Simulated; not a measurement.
**Run times of several calculations on SiC with La replacing Si**

SiC with La replacing Si, cell charge -1. Cell: 54 atoms, space group F-43m, a = 9.245 Å, b = 9.245 Å, c = 9.245 Å, α = 60.00°, β = 60.00°, γ = 60.00°.

All runs are DFT with the program on 1 thread of AMD EPYC 7R43 64-Core Processor (Zen 3) (x86_64; 48 cores open to the job, memory cap 3.0 GiB, no GPU), a shared host.

(1) Rank the runs by wall time, shortest first.
A. single point, PBE, 420 eV, 3×3×3 k-points, smearing 0.01 eV
B. single point at relaxed positions, r2SCAN, 500 eV, 3×3×3 k-points, smearing 0.01 eV
C. relaxation of the ions, PBE, 420 eV, 3×3×3 k-points, smearing 0.01 eV

## Answers

(1) A (71 s, 1.1 GiB), B (2.5 min, 2.3 GiB), C (4.1 min, 1.2 GiB).
